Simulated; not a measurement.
The system is MnPt3.

```
CELL_PARAMETERS angstrom
3.90000 0.00000 0.00000
0.00000 3.90000 0.00000
0.00000 0.00000 3.90000
ATOMIC_POSITIONS crystal
Pt 0.50000 0.50000 0.00000
Pt 0.50000 0.00000 0.50000
Pt 0.00000 0.50000 0.50000
Mn 0.00000 0.00000 0.00000
```

Base run:

* Program: an electronic-structure code
* Functional: PBE
* Potentials or basis: built-in PAW
* Cutoff: 420 eV (not typed: the program's choice for these potentials)
* k mesh: 6 × 6 × 6
* Occupations: fermi-dirac, width 0.05 eV
* Spin: collinear spin, ferromagnetic start
* Starting moments: [0.0, 0.0, 0.0, 8.0] μB
* Fixed moment: 8 μB

Its results: pressure 20.3 GPa; site moments Pt +1.04; Mn +4.28 μB.

The run is repeated on the same cell with these changes: fixed moment from 8 μB to 2 μB; moments at the start from [0.0, 0.0, 0.0, 8.0] to [0.0, 0.0, 0.0, 2.0]. What comes out?

Pressure 1.6 GPa; site moments Pt -0.28; Mn +2.89 μB.

Caveats: the total moment is fixed, so each spin has its own Fermi level; the thresholds are loose for stress.

Time and hardware: of two timed runs behind this (PBE single point; inputs of 4 atoms), the shorter took 3.3 s of wall time and the longer 5.8 s, on 2 threads of Arm Neoverse V2. The hosts were shared with other jobs. The program was a development build.
